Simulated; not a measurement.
Runs of the program on TiNi. Symmetry: P2_1/m, No. 11, monoclinic system. Conventional cell: a = 2.884 Å, b = 4.106 Å, c = 4.667 Å, α = 90.00°, β = 97.94°, γ = 90.00°. Around Ni (site symmetry m) lie 7 Ti at 2.51 to 2.62 Å and 4 Ni at 2.61 to 2.88 Å. Around Ti (site symmetry m) lie 7 Ni at 2.51 to 2.62 Å and 2 Ti at 2.88 Å.

```tsv
task	level	k mesh	cutoff (eV)	gap on the mesh (eV)	moment (μB)	V0 of scaled cells (Å³/atom)	B0 (GPa)
equation of state	PBEsol	9 × 7 × 6	420	-	-	13.21	176
phonons	PBEsol	8 × 6 × 6	420	none	0.00	-	-
single point	PBEsol	9 × 7 × 6	420	none	0.00	-	-
equation of state	r2SCAN	9 × 7 × 6	500	-	-	(a)	174
```

Alike in all rows: potentials or basis built-in PAW; spin collinear, ferromagnetic start; cell as given; smearing fermi-dirac 0.05 eV.

**Question.** Estimate the missing entries.

**Answer.** (a) 13.42.

Caveats: the PAW data sets come from PBE, with cores solved anew for the run's functional, which leaves a small shift of forces and pressure; the cell was scaled at fixed shape and fractional positions, which overstates the stiffness of a crystal with free parameters, most of all of layers and chains (some runs); the magnetic or orbital state may not be the lowest (some runs).

A k mesh can miss the band edges.

A gap of «none» marks a metal or a gap under the smearing width.

Not every run made on this cell is shown here.

Wall time of the runs: PBEsol single point (4 atoms), 26 s on one thread; PBEsol equation of state (4 atoms), 2.9 min on one thread; PBEsol phonon run, 3 min on 2 threads; r2SCAN equation of state (4 atoms), 9.7 min on 2 threads. They ran on Arm Neoverse V2 or Intel Xeon at 2.3 GHz. This isn't a like-for-like benchmark. The hosts were shared, so the times are rough. The program was a development build.
